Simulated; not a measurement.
**Deforming Zr**

```xyz
1
Lattice="-1.7908 1.7908 1.7908 1.7908 -1.7908 1.7908 1.7908 1.7908 -1.7908" Properties=species:S:1:pos:R:3 pbc="T T T"
Zr    0.0000    0.0000    0.0000
```

The cell is the one relaxed in the Materials Project (mp-41), not relaxed further here; entries there can be hypothetical.

All numbers below come from an electronic-structure code, DFT, r2SCAN, all-electron LAPW, scalar-relativistic.

Settings: a Γ-centred 13×13×13 k mesh, Fermi–Dirac smearing of 0.05 eV, basis error target 0.25 meV/atom, no spin polarisation.

The unchanged cell is at -0.11 GPa, so energy changes include a term −P ΔV where the volume moves.

In a metal, stresses and small energies carry noise from the k mesh.

x, y and z are the Cartesian axes of the cell as listed; fractional coordinates follow a strain, and an engineering shear is twice the off-diagonal strain component.

Question: With this change (x and y strained by -1 %, z held), what becomes of the energy and stress?

Answer: Energy change +2 meV/atom; stress change (xx, yy, zz, yz, xz, xy) 1.72, 1.72, 1.90, 0.00, 0.00, 0.00 GPa, compression positive.

Question: With this change (xy engineering shear strain of -4 %), what becomes of the energy and stress?

Answer: Energy change +3 meV/atom; stress change (xx, yy, zz, yz, xz, xy) -0.02, -0.02, 0.10, 0.00, 0.00, 1.17 GPa, compression positive.

Time and hardware: 3 timed runs behind this took 17 to 33 s of wall time each, on one thread of Arm Neoverse V1 (where recorded). Launch command of the longest: `dft run input.yaml --threads 1 --pin off --max-ram 2048MiB --backend cpu --events-out ev --progress --plain --runs-dir out`. Some hosts were shared, and the program was a development build.
